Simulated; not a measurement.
**GaN (F-43m), an elastic constant from a strain scan**

Level of theory: DFT PBE, scalar-relativistic, plane waves, PAW. Cutoff 420 eV, Γ-centred 10×10×10 k-points, Gaussian smearing of 0.05 eV. No spin polarisation. Energies are free energies at this smearing, counted from the undisturbed cell; pressure is positive in compression.

The undisturbed cell (relaxed at this level; this zinc-blende form isn't the usual structure):

```
Ga N
1.0
     0.00000    2.27424    2.27424
     2.27424    0.00000    2.27424
     2.27424    2.27424    0.00000
Ga N
1 1
Direct
  0.00000 0.00000 0.00000
  0.75000 0.75000 0.75000
```

The cell is strained by ε times the Voigt pattern (0, 0, 0, 1, 0, 0) (xx, yy, zz, yz, xz, xy; engineering shear) with fractional coordinates fixed. The cell holds 2 atoms in V0 = 23.53 Å³. The stress column is τ = (1/V0) dE/dε, got from the stress tensor σ (compression positive) at each point as −det(1 + εP) σ : P(1 + εP)⁻¹, with P the pattern as a tensor.

```csv
ε,ΔE (meV/atom),τ (GPa)
-0.0525,17.856,-9.295
-0.0450,13.105,-7.954
-0.0375,9.092,-6.621
-0.0300,5.821,-5.292
-0.0225,3.267,-3.965
-0.0150,1.447,-2.642
-0.0075,0.360,-1.320
0.0000,0.000,0.000
0.0075,0.360,1.320
0.0150,1.447,2.642
0.0225,3.267,3.965
0.0300,5.821,5.292
0.0375,9.092,6.621
0.0450,13.105,7.954
0.0525,17.856,9.295
0.0600,?,?
```

Which combination of elastic constants does this scan measure, and how large is it?

For small ε, τ = τ0 + Kε with K = pᵀCp, which for this pattern is C44 in the cubic axes. The parabola through τ at ε = -0.0075, 0 and 0.0075 has slope K = 176 GPa at zero. The energies per cell, E = NΔE, of the same two points give K = 2[E(ε₊)/ε₊ − E(ε₋)/ε₋]/[(ε₊ − ε₋)V0] = 174 GPa, in agreement. These are clamped-ion values.

Predict the withheld row at ε = 0.0600 from the harmonic law, and compare.

ΔE = V0(τ0 ε + Kε²/2)/N = 23.253 meV/atom and τ = 10.56 GPa. The calculation gives 23.353 meV/atom and 10.64 GPa, a miss of 0.4 % of the harmonic energy, so the harmonic law still holds here.

Forces appear on the atoms along this scan, and letting them relax would lower the energy and soften the response.

Cost: 9 runs of about 0.41 core-minutes in all, on Intel Xeon 6975P-C (Granite Rapids) (shared hosts).